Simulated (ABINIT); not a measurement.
# CdO2 (P-3m1) in ABINIT: reference runs

Reference runs on CdO2: the cell as given and a disturbed copy.

Everything below comes from runs of ABINIT 10.8.3 (patched build). Logs are shortened: lines on timing, memory, paths and dates and some standing lists are left out, and cuts for length are marked. The log counts tension as positive stress, the text compression.

## (1) Starting point

The structure is trigonal, space group P-3m1 (No. 164). Conventional cell: a = 3.476 Å, b = 3.476 Å, c = 4.148 Å, α = 90.00°, β = 90.00°, γ = 120.00°. Cd (site symmetry -3m) has 6 O at 2.25 Å as nearest neighbours. O (site symmetry 3m) has 3 Cd at 2.25 Å as nearest neighbours.

The cell comes from a database or a generator and needn't be the stable form of this composition.

## (2) Single point, PBE

File run.abi:

```
# Pseudopotentials
pp_dirpath "./"
pseudos "Cd.GGA_PBE-JTH.xml, O.GGA_PBE-JTH.xml"

# Structure
acell 3*1.0 Angstrom
rprim
     3.4762295762     0.0000000000     0.0000000000
    -1.7381147881     3.0105031223     0.0000000000
     0.0000000000     0.0000000000     4.1480760000
ntypat 2
znucl 48 8
natom 3
typat 1 2 2
xred
     0.0000000000     0.0000000000     0.0000000000
     0.3333333333     0.6666666667     0.2442190000
     0.6666666667     0.3333333333     0.7557810000

# Plane-wave basis
ecut 23.0
pawecutdg 45.0
pawxcdev 0

# k points
kptopt 1
ngkpt 9 9 7
nshiftk 1
shiftk 0.0 0.0 0.0

# Exchange and correlation
ixc 11

# Bands and occupations
nband 16
occopt 3
tsmear 0.05 eV

# SCF cycle
nstep 100
tolvrs 1.0e-9

# Output
iomode 3
prtwf 0
prtden 0
prteig 0
prtebands 0
enunit 1
```

Potentials or basis: JTH PAW PBE v2.0.

On the command line:

```
> abinit run.abi > log 2>&1
```

run.abo:

```text
.Version 10.8.3 of ABINIT
 Symmetries : space group P-3 m 1 (#164); Bravais hP (primitive hexag.)
================================================================================
 Values of the parameters that define the memory need of the present run
     intxc =       0    ionmov =       0      iscf =      17    lmnmax =      18
     lnmax =       6     mgfft =      36  mpssoang =       3    mqgrid =    3001
     natom =       3  nloc_mem =       2    nspden =       1   nspinor =       1
    nsppol =       1      nsym =      12    n1xccc =       1    ntypat =       2
    occopt =       3   xclevel =       2
       mpw =        1563          nfft =       32400          nkpt =          69
 PAW method is used; the additional fine FFT grid is defined by:
   mgfftf=        48    nfftf =     76800
================================================================================
================================================================================

--------------------------------------------------------------------------------
------------- Echo of variables that govern the present computation ------------
--------------------------------------------------------------------------------
 -outvars: echo values of preprocessed input variables --------
            acell      1.8897261259E+00  1.8897261259E+00  1.8897261259E+00 Bohr
              amu      1.12411000E+02  1.59994000E+01
             ecut      2.30000000E+01 Hartree
           enunit           1
                       outvar_i_n : Printing only first  50 k-points.
              ixc          11
                       outvar_i_n : Printing only first  50 k-points.
         kptrlatt        9    0    0      0    9    0      0    0    7
          kptrlen      5.48710931E+01
            natom           3
            nband          16
            ngfft          30      30      36
          ngfftdg          40      40      48
             nkpt          69
            nstep         100
             nsym          12
           ntypat           2
                       prtocc : prtvol=0, do not print more k-points.
           occopt           3
        pawecutdg      4.50000000E+01 Hartree
         pawxcdev           0
           prtden           0
        prtebands           0
           prteig           0
            prtwf           0
            rprim      3.4762295762E+00  0.0000000000E+00  0.0000000000E+00
                      -1.7381147881E+00  3.0105031223E+00  0.0000000000E+00
                       0.0000000000E+00  0.0000000000E+00  4.1480760000E+00
          spgroup         164
           tolvrs      1.00000000E-09
           tsmear      1.83746611E-03 Hartree
            typat      1  2  2
           useylm           1
                       outvars : Printing only first  50 k-points.
           xangst      0.0000000000E+00  0.0000000000E+00  0.0000000000E+00
                      -6.4323168573E-17  2.0070020815E+00  1.0130389726E+00
                       1.7381147881E+00  1.0035010408E+00  3.1350370274E+00
            xcart      0.0000000000E+00  0.0000000000E+00  0.0000000000E+00
                      -1.2155317215E-16  3.7926842682E+00  1.9143662132E+00
                       3.2845609249E+00  1.8963421341E+00  5.9243613763E+00
             xred      0.0000000000E+00  0.0000000000E+00  0.0000000000E+00
                       3.3333333333E-01  6.6666666667E-01  2.4421900000E-01
                       6.6666666667E-01  3.3333333333E-01  7.5578100000E-01
            znucl       48.00000    8.00000

================================================================================

 chkinp: Checking input parameters for consistency.

================================================================================
== DATASET  1 ==================================================================

--- !DatasetInfo
iteration_state: {dtset: 1, }
dimensions: {natom: 3, nkpt: 69, mband: 16, nsppol: 1, nspinor: 1, nspden: 1, mpw: 1563, }
cutoff_energies: {ecut:  23.0, pawecutdg:  45.0, }
electrons: {nelect:   2.40000000E+01, charge:   0.00000000E+00, occopt:   3.00000000E+00, tsmear:   1.83746611E-03, }
meta: {optdriver: 0, ionmov: 0, optcell: 0, iscf: 17, paral_kgb: 0, }
...

 Exchange-correlation functional for the present dataset will be:
  GGA: Perdew-Burke-Ernzerhof functional - ixc=11
  J.P.Perdew, K.Burke, M.Ernzerhof, PRL 77, 3865 (1996)

 Real(R)+Recip(G) space primitive vectors, cartesian coordinates (Bohr,Bohr^-1):
 R(1)=  6.5691218  0.0000000  0.0000000  G(1)=  0.1522273  0.0878885  0.0000000
 R(2)= -3.2845609  5.6890264  0.0000000  G(2)=  0.0000000  0.1757770  0.0000000
 R(3)=  0.0000000  0.0000000  7.8387276  G(3)=  0.0000000  0.0000000  0.1275717
 Unit cell volume ucvol=  2.9294820E+02 bohr^3
 Angles (23,13,12)=  9.00000000E+01  9.00000000E+01  1.20000000E+02 degrees

 Coarse grid specifications (used for wave-functions):

 getcut: wavevector=  0.0000  0.0000  0.0000  ngfft=  30  30  36
         ecut(hartree)=     23.000   => boxcut(ratio)=   2.11693

 Fine grid specifications (used for densities):

 getcut: wavevector=  0.0000  0.0000  0.0000  ngfft=  40  40  48
         ecut(hartree)=     45.000   => boxcut(ratio)=   2.01642

--- Pseudopotential description ------------------------------------------------
- pspini: atom type   1  psp file is ./Cd.GGA_PBE-JTH.xml
 Pseudopotential format is: paw10
 basis_size (lnmax)=  6 (lmn_size= 18), orbitals=   0   0   1   1   2   2
 Spheres core radius: rc_sph= 2.50233826
 Shapefunction is BESSEL type: shapef(r,l)=aa(1,l)*jl(q(1,l)*r)+aa(2,l)*jl(q(2,l)*r)
 Radius for shape functions =  2.31074885
 Compensation charge density is not taken into account in XC energy/potential

- pspini: atom type   2  psp file is ./O.GGA_PBE-JTH.xml
 Pseudopotential format is: paw10
 basis_size (lnmax)=  4 (lmn_size=  8), orbitals=   0   0   1   1
 Spheres core radius: rc_sph= 1.41465230
 Shapefunction is SIN type: shapef(r)=[sin(pi*r/rshp)/(pi*r/rshp)]**2
 Radius for shape functions =  1.20231231
 Compensation charge density is not taken into account in XC energy/potential

   8.40425719E+02                                ecore*ucvol(ha*bohr**3)
--------------------------------------------------------------------------------

[... 7 lines left out ...]

     iter   Etot(hartree)      deltaE(h)  residm     nres2
 ETOT  1  -79.618064324676    -7.962E+01 2.652E-01 2.125E+01
 ETOT  2  -80.068154610821    -4.501E-01 5.849E-01 9.573E+03
 ETOT  3  -79.876841207075     1.913E-01 9.058E-02 1.020E+04
 ETOT  4  -80.063159484516    -1.863E-01 2.753E-02 9.843E+03
 ETOT  5  -79.699573834528     3.636E-01 2.890E-02 8.091E+00
 ETOT  6  -79.690135323851     9.439E-03 1.032E-02 5.749E+00
 ETOT  7  -79.715278382640    -2.514E-02 4.784E-03 1.346E+01
 ETOT  8  -80.511588824094    -7.963E-01 9.072E-02 1.152E+04
 ETOT  9  -81.140141361767    -6.286E-01 6.944E-03 1.182E+04
 ETOT 10  -80.376934115127     7.632E-01 7.470E-04 1.152E+04
 ETOT 11  -79.683387027592     6.935E-01 6.761E-03 1.287E+00
 ETOT 12  -79.691083974373    -7.697E-03 4.564E-02 4.963E+00
 ETOT 13  -79.687730794924     3.353E-03 2.796E-02 4.593E+00
 ETOT 14  -79.685583473618     2.147E-03 2.361E-01 4.099E+00
 ETOT 15  -79.683653260022     1.930E-03 1.882E-01 3.255E+00
 ETOT 16  -79.687121123276    -3.468E-03 8.174E-02 4.924E+00
 ETOT 17  -79.687278088412    -1.570E-04 1.272E-01 4.932E+00
 ETOT 18  -79.693555059933    -6.277E-03 3.018E-02 6.726E+00
 ETOT 19  -79.686617712060     6.937E-03 7.486E-02 1.828E-01
 ETOT 20  -79.686531417873     8.629E-05 3.122E-02 1.748E-01
 ETOT 21  -79.686454315844     7.710E-05 4.344E-02 1.522E-01
 ETOT 22  -79.686483069548    -2.875E-05 1.731E-02 1.308E-01
 ETOT 23  -79.686487999729    -4.930E-06 2.073E-02 7.751E-02
 ETOT 24  -79.686503073739    -1.507E-05 1.740E-02 2.124E-02
 ETOT 25  -79.686414973785     8.810E-05 6.302E-03 3.515E-04
 ETOT 26  -79.686414474571     4.992E-07 4.015E-03 9.690E-05
 ETOT 27  -79.686415438425    -9.639E-07 1.279E-03 2.547E-05
 ETOT 28  -79.686415645920    -2.075E-07 6.356E-04 8.745E-06
 ETOT 29  -79.686415708798    -6.288E-08 6.355E-04 7.641E-07
 ETOT 30  -79.686415724150    -1.535E-08 7.022E-04 1.342E-07
 ETOT 31  -79.686415728788    -4.639E-09 2.458E-03 1.223E-07
 ETOT 32  -79.686415730094    -1.305E-09 2.087E-03 2.329E-08
 ETOT 33  -79.686415730520    -4.257E-10 6.138E-03 1.633E-08
 ETOT 34  -79.686415730635    -1.154E-10 3.994E-03 1.773E-09
 ETOT 35  -79.686415730674    -3.860E-11 5.840E-03 7.832E-10

 At SCF step   35       nres2   =  7.83E-10 < tolvrs=  1.00E-09 =>converged.

 Cartesian components of stress tensor (hartree/bohr^3)
  sigma(1 1)=  1.96731498E-04  sigma(3 2)=  0.00000000E+00
  sigma(2 2)=  1.96731499E-04  sigma(3 1)=  0.00000000E+00
  sigma(3 3)=  1.90719742E-04  sigma(2 1)=  0.00000000E+00

--- !ResultsGS
iteration_state: {dtset: 1, }
comment   : Summary of ground state results
lattice_vectors:
- [  6.5691218,   0.0000000,   0.0000000, ]
- [ -3.2845609,   5.6890264,   0.0000000, ]
- [  0.0000000,   0.0000000,   7.8387276, ]
lattice_lengths: [   6.56912,    6.56912,    7.83873, ]
lattice_angles: [ 90.000,  90.000, 120.000, ] # degrees, (23, 13, 12)
lattice_volume:   2.9294820E+02
convergence: {deltae: -3.860E-11, res2:  7.832E-10, residm:  5.840E-03, diffor: null, }
etotal    :  -7.96864157E+01
entropy   :   0.00000000E+00
fermie    :   7.18748315E-02
cartesian_stress_tensor: # hartree/bohr^3
- [  1.96731498E-04,   0.00000000E+00,   0.00000000E+00, ]
- [  0.00000000E+00,   1.96731499E-04,   0.00000000E+00, ]
- [  0.00000000E+00,   0.00000000E+00,   1.90719742E-04, ]
pressure_GPa:  -5.7291E+00
xred      :
- [  0.0000E+00,   0.0000E+00,   0.0000E+00, Cd]
- [  3.3333E-01,   6.6667E-01,   2.4422E-01,  O]
- [  6.6667E-01,   3.3333E-01,   7.5578E-01,  O]
cartesian_forces: # hartree/bohr
- [ -0.00000000E+00,  -5.04858776E-28,  -0.00000000E+00, ]
- [ -6.55830788E-28,  -1.26214694E-28,  -1.95557339E-03, ]
- [  6.55830788E-28,   6.31073470E-28,   1.95557339E-03, ]
force_length_stats: {min:   5.04858776E-28, max:   1.95557339E-03, mean:   1.30371559E-03, }
...

 Integrated electronic density in atomic spheres:
 ------------------------------------------------
 Atom  Sphere_radius  Integrated_density
    1        2.50234         10.40701869
    2        1.41465          4.36965902
    3        1.41465          4.36965902

================================================================================

 ----iterations are completed or convergence reached----

 Mean square residual over all n,k,spin=   10.298E-06; max=  58.401E-04
 reduced coordinates (array xred) for    3 atoms
       0.000000000000      0.000000000000      0.000000000000
       0.333333333333      0.666666666667      0.244219000000
       0.666666666667      0.333333333333      0.755781000000
 rms dE/dt=  7.2263E-03; max dE/dt=  1.5329E-02; dE/dt below (all hartree)
    1       0.000000000000      0.000000000000      0.000000000000
    2       0.000000000000     -0.000000000000      0.015329207049
    3      -0.000000000000     -0.000000000000     -0.015329207049

 cartesian coordinates (angstrom) at end:
    1      0.00000000000000     0.00000000000000     0.00000000000000
    2     -0.00000000000000     2.00700208153333     1.01303897264400
    3      1.73811478810000     1.00350104076667     3.13503702735600

 cartesian forces (hartree/bohr) at end:
    1     -0.00000000000000    -0.00000000000000    -0.00000000000000
    2     -0.00000000000000    -0.00000000000000    -0.00195557338537
    3      0.00000000000000     0.00000000000000     0.00195557338537
 frms,max,avg= 9.2186613E-04 1.9555734E-03   0.000E+00  0.000E+00  0.000E+00 h/b

 cartesian forces (eV/Angstrom) at end:
    1     -0.00000000000000    -0.00000000000000    -0.00000000000000
    2     -0.00000000000000    -0.00000000000000    -0.10055962664583
    3      0.00000000000000     0.00000000000000     0.10055962664583
 frms,max,avg= 4.7404263E-02 1.0055963E-01   0.000E+00  0.000E+00  0.000E+00 e/A
 length scales=  1.889726125908  1.889726125908  1.889726125908 bohr
              =  1.000000000000  1.000000000000  1.000000000000 angstroms
 Fermi (or HOMO) energy (eV) =   1.95581   Average Vxc (eV)=  -9.75516
 Eigenvalues (   eV  ) for nkpt=  69  k points:
 kpt#   1, nband= 16, wtk=  0.00176, kpt=  0.0000  0.0000  0.0000 (reduced coord)
 -15.21479  -13.82588   -5.28746   -5.28746   -4.93987   -4.34742   -4.34742   -0.20752
   1.01328    1.01328    1.89386    1.89386    1.98632    5.28565   10.50273   15.83558
 prteigrs : prtvol=0 or 1, do not print more k-points.

--- !EnergyTerms
iteration_state     : {dtset: 1, }
comment             : Components of total free energy in Hartree
kinetic             :  2.75730909298318E+01
hartree             :  1.93540212783962E+01
xc                  : -8.96136877256179E+00
Ewald energy        : -5.99452953152126E+01
psp_core            :  2.86885432062753E+00
local_psp           : -6.39414534509554E+01
PAW spherical_terms :  3.36721981721812E+00
internal            : -7.96849311926561E+01
'-kT*entropy'       : -1.49361715123191E-03
total_energy        : -7.96864248098073E+01
total_energy_eV     : -2.16837808406099E+03
...

--- !EnergyTermsDC
iteration_state     : {dtset: 1, }
comment             : '"Double-counting" decomposition of free energy'
band_energy         : -3.69371940380363E+00
Ewald energy        : -5.99452953152126E+01
psp_core            :  2.86885432062753E+00
xc_dc               : -1.69506818291410E+01
PAW spherical_terms : -1.96407988599284E+00
internal            : -7.96849221135225E+01
'-kT*entropy'       : -1.49361715123191E-03
total_energy_dc     : -7.96864157306737E+01
total_energy_dc_eV  : -2.16837783700518E+03
...

--- !EnergyTermsWithPAWCore
iteration_state     : {dtset: 1, }
comment             : 'Components of total free energy, including PAW core contributions'
Total energy        : -5.74503703199620E+03
Total energy DC     : -5.74503702291707E+03
Total energy (eV)   : -1.56330421675113E+05
Total energy DC (eV): -1.56330421428057E+05
...

 Cartesian components of stress tensor (hartree/bohr^3)
  sigma(1 1)=  1.96731498E-04  sigma(3 2)=  0.00000000E+00
  sigma(2 2)=  1.96731499E-04  sigma(3 1)=  0.00000000E+00
  sigma(3 3)=  1.90719742E-04  sigma(2 1)=  0.00000000E+00

-Cartesian components of stress tensor (GPa)         [Pressure= -5.7291E+00 GPa]
- sigma(1 1)=  5.78804051E+00  sigma(3 2)=  0.00000000E+00
- sigma(2 2)=  5.78804052E+00  sigma(3 1)=  0.00000000E+00
- sigma(3 3)=  5.61116854E+00  sigma(2 1)=  0.00000000E+00

== END DATASET(S) ==============================================================
================================================================================

 -outvars: echo values of variables after computation  --------
            acell      1.8897261259E+00  1.8897261259E+00  1.8897261259E+00 Bohr
           etotal     -7.9686415731E+01
            fcart     -0.0000000000E+00 -5.0485877575E-28 -0.0000000000E+00
                      -6.5583078767E-28 -1.2621469394E-28 -1.9555733854E-03
                       6.5583078767E-28  6.3107346969E-28  1.9555733854E-03
            rprim      3.4762295762E+00  0.0000000000E+00  0.0000000000E+00
                      -1.7381147881E+00  3.0105031223E+00  0.0000000000E+00
                       0.0000000000E+00  0.0000000000E+00  4.1480760000E+00
           strten      1.9673149820E-04  1.9673149870E-04  1.9071974230E-04
                       0.0000000000E+00  0.0000000000E+00  0.0000000000E+00
           xangst      0.0000000000E+00  0.0000000000E+00  0.0000000000E+00
                      -6.4323168573E-17  2.0070020815E+00  1.0130389726E+00
                       1.7381147881E+00  1.0035010408E+00  3.1350370274E+00
             xred      0.0000000000E+00  0.0000000000E+00  0.0000000000E+00
                       3.3333333333E-01  6.6666666667E-01  2.4421900000E-01
                       6.6666666667E-01  3.3333333333E-01  7.5578100000E-01
 Calculation completed.
```

Run time: 2.7 min. Hardware: 1 thread of Arm Neoverse V1, shared host; peak memory 0.16 GiB.

What came out:

| Item | Value |
| --- | --- |
| Free energy | -2168.3778 eV |
| Pressure | -5.7 GPa |
| Largest force | 0.101 eV/Å |
| Band gap on the k mesh | none (metal or under the smearing width) |
| Valence electrons inside the program's atomic spheres | Cd 10.41; O 4.37 |

Forces on the atoms (eV/Å):
```
Cd   0.000  0.000  0.000
O    0.000  0.000 -0.101
O    0.000  0.000  0.101
```

Levels at points of the mesh, in eV from the Fermi level:
| k point | band 8 | band 9 | band 10 | band 11 | band 12 | band 13 | band 14 | band 15 | band 16 |
| --- | --- | --- | --- | --- | --- | --- | --- | --- | --- |
| (0.00, 0.00, 0.00) | -2.16 | -0.94 | -0.94 | -0.06 | -0.06 | 0.03 | 3.33 | 8.55 | 13.88 |

(Part 1 of 2 ends here.)
